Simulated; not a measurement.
## LaH3O3: a ladder of calculations

Cell of run 1: a Materials Project structure (computed, not necessarily an observed phase), atoms as given.

Space group P2_1/m (No. 11); a = 6.5153, b = 3.8330, c = 6.5324 Å, β = 119.89°.

```csv
site,Wyckoff,site symmetry,x,y,z
La,2e,m,0.8333,0.7500,0.1674
H3,2e,m,0.7742,0.7500,0.6424
H4,2e,m,0.3635,0.7500,0.2221
H5,2e,m,0.3593,0.7500,0.6328
O9,2e,m,0.8900,0.7500,0.8088
O10,2e,m,0.4174,0.7500,0.1086
O11,2e,m,0.1921,0.7500,0.5808
```

One atom of each set is listed.

All runs are DFT with the program (plane waves and PAW, scalar-relativistic unless spin–orbit coupling is named, Γ-centred meshes, Fermi–Dirac smearing where given) in this cell.

Run 1: PBE, atoms as given; 420 eV, 4×6×4 k-points, smearing 0.02 eV.
Run 2: r2SCAN, atoms as given; 500 eV, 4×6×4 k-points, smearing 0.02 eV.
Run 3: PBE with spin–orbit coupling, atoms as given; 420 eV, 4×6×4 k-points, smearing 0.02 eV.

| run | La V_zz (η) | H3 V_zz (η) | O9 V_zz (η) | O10 V_zz (η) | O11 V_zz (η) |
| --- | --- | --- | --- | --- | --- |
| 1 | -4.85 (0.10) | 4.52 (0.01) | 12.44 (0.05) | 12.41 (0.06) | 12.46 (0.05) |
| 2 | -4.86 (0.11) | 4.45 (0.01) | 13.12 (0.05) | 13.08 (0.05) | 13.13 (0.05) |
| 3 | ? | ? | ? | ? | ? |

V_zz in 10²¹ V/m²; 5 of the 7 sets of like atoms are followed.

**Question.** Estimate the row of run 3.

**Answer.** La: -4.87 (0.10); H3: 4.52 (0.01); O9: 12.45 (0.05); O10: 12.41 (0.06); O11: 12.47 (0.05). It lies nearest to run 1, from whose tensors on these sites it differs by 0.02 at most (largest principal value of the difference). Taken one at a time, the functional (r2SCAN with its higher cutoff) moves the tensors on these sites by up to 0.68 (largest principal value of the change, on O9), spin–orbit coupling by 0.02.

Time and hardware: 3 timed runs behind this (inputs of 14 atoms) took 13 to 90 s of wall time each, on one thread of Intel Xeon 6975P-C (Granite Rapids). Launch command: `dft run input.yaml --threads 1 --pin off --max-ram 2560MiB --backend cpu --events-out ev --progress --plain --runs-dir out`. The hosts were shared, and the program was a development build.
